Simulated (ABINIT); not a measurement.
Crystal: Al2O3.

```
CELL_PARAMETERS angstrom
2.39880 1.38495 4.46271
-2.39880 1.38495 4.46271
0.00000 -2.76990 4.46271
ATOMIC_POSITIONS crystal
Al 0.69320 0.69320 0.69320
Al 0.30680 0.30680 0.30680
Al 0.50000 0.50000 0.50000
Al 0.00000 0.00000 0.00000
O 0.10797 0.39604 0.72036
O 0.27964 0.89203 0.60396
O 0.60396 0.27964 0.89203
O 0.39604 0.72036 0.10797
O 0.72036 0.10797 0.39604
O 0.89203 0.60396 0.27964
```

Measurements of this composition are mostly on another form, of space group No. 167.

Base run:

```yaml
Program: ABINIT 10.8.3 (patched build)
Functional: PBEsol
Potentials_or_basis: JTH PAW PBE v2.0
Cutoff: 626 eV
k_mesh: 7 × 7 × 7
Occupations: fermi-dirac, width 0.05 eV
Spin: no spin polarisation
```

Its results: band gap on the k mesh 5.95 eV, indirect (least direct gap 5.97 eV); pressure 3.9 GPa; largest force 0.197 eV/Å.

Question: The run is repeated on the same cell with these changes: functional from PBEsol to LDA; potentials or basis from JTH PAW PBE v2.0 to JTH PAW LDA v2.0. What comes out?

Answer: Band gap on the k mesh 5.97 eV, indirect (least direct gap 5.98 eV); pressure -4.5 GPa; largest force 0.093 eV/Å.

Caveats: the PAW data sets were made with another functional, which shifts forces and pressure a little (some runs).

Wall-clock times with 10 atoms in the input: LDA band structure, 2.9 min; PBEsol band structure, 3 min. They ran on one thread of AMD EPYC 9R45 (Zen 5). Launch command: `abinit run.abi > log 2>&1`. This isn't a like-for-like benchmark. The hosts were shared with other jobs.
